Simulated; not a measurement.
## A run on Al2Ru that went wrong

Someone meant to compute Al2Ru with r2SCAN, plane waves and PAW and wrote this input.

```yaml
crystal:
  lattice:
    - [0.0, 3.9898374997, 4.3915250777]
    - [2.3524746913, 0.0, 4.3915250777]
    - [2.3524746913, 3.9898374997, 0.0]
  atoms:
    - { symbol: Al, position: [0.07906103, 0.42093897, 0.07906103] }
    - { symbol: Al, position: [0.42093897, 0.07906103, 0.42093897] }
    - { symbol: Al, position: [0.17093897, 0.82906103, 0.17093897] }
    - { symbol: Al, position: [0.5, 0.5, 0.5] }
    - { symbol: Ru, position: [0.75, 0.75, 0.75] }
    - { symbol: Ru, position: [0.82906103, 0.17093897, 0.82906103] }
basis:
  ecutwfc: 500
kpoints:
  mp_grid: { grid: [10, 10, 10] }
hamiltonian:
  xc: r2scan
scf:
  occupations: { method: gaussian, width: 0.1 }
  max_iter: 97
output:
  forces: true
  stress: true
  eigenvalues: true
```

Command:

```bash
dft run input.yaml --threads 1 --pin off --max-ram 2560MiB --backend cpu --events-out ev --progress --plain --runs-dir out
```

The program printed (HF is the Harris–Foulkes energy, dr2 the density residual in eV):

```text
Pseudopotential: Al, paw, valence charge 3, recommended cutoff 500 eV (meta_gga)
Pseudopotential: Ru, paw, valence charge 16, recommended cutoff 500 eV (meta_gga)
Crystal: 6 atoms, lattice volume = 82.438 Å³
Basis set: ecut = 500 eV, 2075 PW (Γ), exchange–correlation on 180×160×144 points (64 copies of the dense FFT grid, shifted against one another)
Bands: 28, of which v1, the nominal top of the filled ones, is band 22 counted from 1 (21 counted from 0)
Symmetry: 2 space group operations
Space group: C2 (ITA 5), of the structure as read, at distance tolerance 4.4e-5 Å
k-points: 282 of 1000 (time reversal used)
PAW frozen core: Al, regenerated for the run's functional (the file was generated under x = pbe(κ = 0.804, μ = 0.2195), c = pbe(β = 0.0667))
PAW frozen core: Ru, regenerated for the run's functional (the file was generated under x = pbe(κ = 0.804, μ = 0.2195), c = pbe(β = 0.0667))
Initial density: superposition of atomic densities, corrected by the library's trained network
SCF iter   1: HF=-13944.359603 eV  Δρ=1.16e-2  dr2=1.53e-1  dr2_τ=5.15e-2
SCF iter   2: HF=-13944.399908 eV  Δρ=6.25e-3  dr2=1.98e-2  dr2_τ=5.12e-3
SCF iter   3: HF=-13944.398390 eV  Δρ=3.10e-3  dr2=7.47e-3  dr2_τ=1.98e-4
SCF iter   4: HF=-13944.397045 eV  Δρ=6.92e-4  dr2=4.37e-4  dr2_τ=3.18e-5
SCF iter   5: HF=-13944.397093 eV  Δρ=9.37e-4  dr2=1.29e-3  dr2_τ=1.15e-4
SCF iter   6: HF=-13944.396973 eV  Δρ=8.81e-5  dr2=6.93e-6  dr2_τ=5.12e-7
SCF iter   7: HF=-13944.396972 eV  Δρ=1.82e-5  dr2=3.85e-7  dr2_τ=2.41e-8
SCF iter   8: F=-13944.396972 eV  HF=-13944.396972 eV  Δρ=3.68e-6  dr2=1.40e-8  dr2_τ=8.41e-10
SCF 1 converged in 8 iterations: F = -13944.396972 eV  dr2 = 1.40e-8
SCF converged after 8 iterations
Free energy (F): -13944.396972 eV
E sigma→0 (E₀):  -13944.387435 eV
Entropy (-TS):   -0.019075 eV (-3.179 meV/atom)
Fermi energy:    14.127836 eV
--- Forces (eV/Å), atoms counted from 1 ---
  atom   1  Al     0.00000000     0.41368003     0.00000000
  atom   2  Al     0.00000000    -0.57536234     0.00000000
  atom   3  Al     0.00000000    -0.17871789     0.00000000
  atom   4  Al     0.00000000     0.08138459     0.00000000
  atom   5  Ru     0.00000000    -1.42427900     0.00000000
  atom   6  Ru     0.00000000     1.68329090     0.00000000
--- Stress (GPa, compression-positive) ---
        1.905777       0.000000      10.344814
        0.000000      -3.293018       0.000000
       10.344814       0.000000      22.625184
  P = ⅓ Tr σ = 7.0793 GPa (70.793 kbar)
```

Task: What is the cause?
A. No empty bands beside a smearing
B. A smearing wider than the gap allows
C. Fixed occupations on a metal
D. Starting moments far too small
E. Two atoms' positions swapped

Result: E. Two unlike atoms sit on each other's sites. The cure is the atoms on their own sites.

Fix (which also takes the smearing and iteration limit of the reference run):

```diff
 crystal:
   atoms:
-    - { symbol: Al, position: [0.5, 0.5, 0.5] }
+    - { symbol: Al, position: [0.82906103, 0.17093897, 0.82906103] }
-    - { symbol: Ru, position: [0.82906103, 0.17093897, 0.82906103] }
+    - { symbol: Ru, position: [0.5, 0.5, 0.5] }
 scf:
-  occupations: { method: gaussian, width: 0.1 }
-  max_iter: 97
+  occupations: { method: gaussian, width: 0.01 }
```

The mended run converges, with a pressure of 0.04 GPa, a largest force of 0.002 eV/Å, a gap on the mesh of 0.17 eV. The faulty run's energy lay 547 meV per atom higher.

Time of the mended run: 81 s on 1 thread of Oxide Virtual Turin-like Processor (Zen 5), on a shared host, peak memory 0.94 GiB.